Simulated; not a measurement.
Single points with PBEsol, PAW, spin-restricted, at the geometries given.

Task: Which of them gave these results: gap on the mesh 2.84 eV, pressure -0.5 GPa, largest force 0.10 eV/Å, largest positive Bader charge +0.86 e?
A.
KMgAs (420 eV, 5×5×4 mesh on the cell that ran, as a rule the primitive one, gaussian 0.034 eV)
```cif
data_structure
_symmetry_space_group_name_H-M 'P4/nmm:1'
_symmetry_Int_Tables_number 129
_cell_length_a 4.8438
_cell_length_b 4.8438
_cell_length_c 7.8190
_cell_angle_alpha 90.000
_cell_angle_beta 90.000
_cell_angle_gamma 90.000
_cell_volume 183.46
loop_
_atom_site_label
_atom_site_type_symbol
_atom_site_symmetry_multiplicity
_atom_site_Wyckoff_symbol
_atom_site_fract_x
_atom_site_fract_y
_atom_site_fract_z
_atom_site_occupancy
As1 As 2 c 0.50000 0.00000 0.21441 1
Mg1 Mg 2 a 0.00000 0.00000 0.00000 1
K1 K 2 c 0.50000 0.00000 0.63048 1
```
B.
BaTe (420 eV, 6×6×6 mesh on the cell that ran, as a rule the primitive one, fermi-dirac 0.1 eV)
```cif
data_structure
_symmetry_space_group_name_H-M 'Fm-3m'
_symmetry_Int_Tables_number 225
_cell_length_a 6.9888
_cell_length_b 6.9888
_cell_length_c 6.9888
_cell_angle_alpha 90.000
_cell_angle_beta 90.000
_cell_angle_gamma 90.000
_cell_volume 341.36
loop_
_atom_site_label
_atom_site_type_symbol
_atom_site_symmetry_multiplicity
_atom_site_Wyckoff_symbol
_atom_site_fract_x
_atom_site_fract_y
_atom_site_fract_z
_atom_site_occupancy
Ba1 Ba 4 a 0.00000 0.00000 0.00000 1
Te1 Te 4 b 0.50000 0.00000 0.00000 1
```
C.
RbLiS (420 eV, 6×6×4 mesh on the cell that ran, as a rule the primitive one, fermi-dirac 0.1 eV)
```
Li S Rb
1.0
     4.39188    0.00000    0.00000
     0.00000    4.39188    0.00000
     0.00000    0.00000    7.20233
Li S Rb
2 2 2
Cartesian
  0.0000 0.0000 0.0000
  2.1959 2.1959 0.0000
  0.0000 2.1959 1.2950
  2.1959 0.0000 5.9074
  0.0000 2.1959 4.7363
  2.1959 0.0000 2.4661
```

Result: C. The others gave KMgAs: gap 0.72 eV, -4.5 GPa; BaTe: gap 1.50 eV, -0.6 GPa.

Origins: KMgAs, a known structure type with other elements, at an estimated volume; BaTe, a database entry at a rescaled volume; RbLiS, a database entry at a rescaled volume. Caveats for one or more cells: no spin-orbit coupling, which can shift this gap by tenths of an eV.

Run times: 3 timed runs behind this (inputs of 2 to 6 atoms) took 9.9 to 47 s of wall time each, on one thread (processor not recorded). The program was a development build.
